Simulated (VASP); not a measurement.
Here is a VASP 6.6.1 calculation.

File POSCAR:

```
TiS
1.0
    3.2671707815      0.0000000000      0.0000000000
   -1.6335853908      2.8294528953      0.0000000000
    0.0000000000      0.0000000000      3.2170621100
Ti S
1 1
Direct
    0.6666666667      0.3333333333      0.0000000000
    0.0000000000      0.0000000000      0.5000000000
```

Contents of INCAR.step1:

```
SYSTEM = TiS
PREC = Accurate
ENCUT = 520
EDIFF = 1E-5
ISMEAR = -1
SIGMA = 0.05
LREAL = .FALSE.
LASPH = .TRUE.
NELM = 60
ALGO = Normal
ISIF = 2
LWAVE = .TRUE.
LCHARG = .FALSE.
NBANDS = 16
GGA = PE
```

INCAR.step2

```
SYSTEM = TiS
PREC = Accurate
ENCUT = 520
EDIFF = 1E-6
ISMEAR = -1
SIGMA = 0.05
LREAL = .FALSE.
LASPH = .TRUE.
NELM = 60
ALGO = Normal
ISIF = 2
LWAVE = .FALSE.
LCHARG = .FALSE.
GGA = PE
LHFCALC = .TRUE.
AEXX = 0.3
PRECFOCK = Fast
HFRCUT = -1
NBANDS = 16
ISTART = 1
```

KPOINTS

```
Automatic mesh
0
G
  5 5 4
  0 0 0
```

Potentials or basis: VASP PAW PBE potentials, release 64 (Ti_sv, S).

Command:

```sh
$ cat potpaw_PBE.64/Ti_sv/POTCAR potpaw_PBE.64/S/POTCAR > POTCAR
$ cp INCAR.step1 INCAR
$ mpirun -np 1 vasp_std > vasp.out
$ cp INCAR.step2 INCAR
$ mpirun -np 1 vasp_std > vasp.out
```

Problem. What does it give for the pressure?

Solution. -5.6 GPa.

Problem. What does it give for the band gap on the k mesh?

Solution. None (metal or under the smearing width).

Stress tensor (GPa, compression positive):
```
-5.02  0.00  0.00
 0.00 -5.02  0.00
 0.00  0.00 -6.63
```

Caveat: the k mesh is coarse (spacing up to 0.49 Å⁻¹), so the values aren't converged, least of all with exact exchange; the PAW data sets were made with another functional, which shifts forces and pressure a little.

Timing: the PBE0(alpha) single point behind this (2 atoms in its input) took 4.2 min of wall time on one MPI rank of AMD EPYC 9R45 (Zen 5). The host was shared with other jobs.
